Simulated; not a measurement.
Input, command and steps of a relaxation.

```yaml
crystal:
  lattice:
    - [3.4465884875, 0.0, 0.0]
    - [0.0, 3.4465884875, 0.0]
    - [0.0, 0.0, 3.4465884875]
  atoms:
    - { symbol: Tl, position: [0.0, 0.0, 0.0] }
    - { symbol: I, position: [0.5, 0.5, 0.5] }
basis:
  ecutwfc: 420
kpoints:
  mp_grid: { grid: [12, 12, 12] }
hamiltonian:
  xc: lda
scf:
  occupations: { method: gaussian, width: 0.1 }
output:
  forces: true
  stress: true
  eigenvalues: true
relax:
  adjacent_minimum: "off"
  f_tol: 0.008
  max_steps: 50
  cell: { stress_tol: 0.08, p_target: 60.0 }
```

```bash
dft run input.yaml --threads 1 --pin off --max-ram 2560MiB --backend cpu --events-out ev --progress --plain --runs-dir out
```

The calculation used DFT LDA, scalar-relativistic, plane waves, PAW.

Of 6 frames 6 are shown, positions in Å and forces in eV/Å; the SCF threshold varies from step to step. Steps run on the plane waves of an earlier cell, with a Pulay correction in the pressure. The basis is chosen afresh for the last frame, the zero of the energies, and at times for earlier ones too; energy and pressure can step there, also at an unchanged geometry. Where two frames share a geometry here, they differ by under 2 meV/atom and 0.3 GPa. The relaxation lowers the enthalpy F + PV at the target pressure, so the free energy itself can rise. The mark taken_back stands on steps that the optimiser undid.

```xyz
2
Lattice="3.4466 0.0000 0.0000 0.0000 3.4466 0.0000 0.0000 0.0000 3.4466" Properties=species:S:1:pos:R:3:forces:R:3 pbc="T T T" step=1 free_energy_over_end_meV_per_atom=-468.54 pressure_GPa=43.66
Tl    0.0000    0.0000    0.0000    0.0000    0.0000    0.0000
I     1.7233    1.7233    1.7233    0.0000    0.0000    0.0000
2
Lattice="3.2786 0.0000 0.0000 0.0000 3.2786 0.0000 0.0000 0.0000 3.2786" Properties=species:S:1:pos:R:3:forces:R:3 pbc="T T T" step=2 free_energy_over_end_meV_per_atom=611.53 pressure_GPa=82.60 taken_back
Tl    0.0000    0.0000    0.0000    0.0000    0.0000    0.0000
I     1.6393    1.6393    1.6393    0.0000    0.0000    0.0000
2
Lattice="3.3720 0.0000 0.0000 0.0000 3.3720 0.0000 0.0000 0.0000 3.3720" Properties=species:S:1:pos:R:3:forces:R:3 pbc="T T T" step=3 free_energy_over_end_meV_per_atom=-58.33 pressure_GPa=58.01
Tl    0.0000    0.0000    0.0000    0.0000    0.0000    0.0000
I     1.6860    1.6860    1.6860    0.0000    0.0000    0.0000
2
Lattice="3.3621 0.0000 0.0000 0.0000 3.3621 0.0000 0.0000 0.0000 3.3621" Properties=species:S:1:pos:R:3:forces:R:3 pbc="T T T" step=4 free_energy_over_end_meV_per_atom=3.24 pressure_GPa=60.14
Tl    0.0000    0.0000    0.0000    0.0000    0.0000    0.0000
I     1.6811    1.6811    1.6811    0.0000    0.0000    0.0000
2
Lattice="3.3627 0.0000 0.0000 0.0000 3.3627 0.0000 0.0000 0.0000 3.3627" Properties=species:S:1:pos:R:3:forces:R:3 pbc="T T T" step=5 free_energy_over_end_meV_per_atom=-0.66 pressure_GPa=60.00
Tl    0.0000    0.0000    0.0000    0.0000    0.0000    0.0000
I     1.6814    1.6814    1.6814    0.0000    0.0000    0.0000
2
Lattice="3.3627 0.0000 0.0000 0.0000 3.3627 0.0000 0.0000 0.0000 3.3627" Properties=species:S:1:pos:R:3:forces:R:3 pbc="T T T" step=6 free_energy_over_end_meV_per_atom=0.00 pressure_GPa=60.00
Tl    0.0000    0.0000    0.0000    0.0000    0.0000    0.0000
I     1.6814    1.6814    1.6814    0.0000    0.0000    0.0000
```

Time: 22 s on 1 thread of Oxide Virtual Turin-like Processor (Zen 5), with other jobs on the host, peak memory 0.4 GiB.

Spin–orbit coupling is left out, which can shift energies with elements as heavy as these.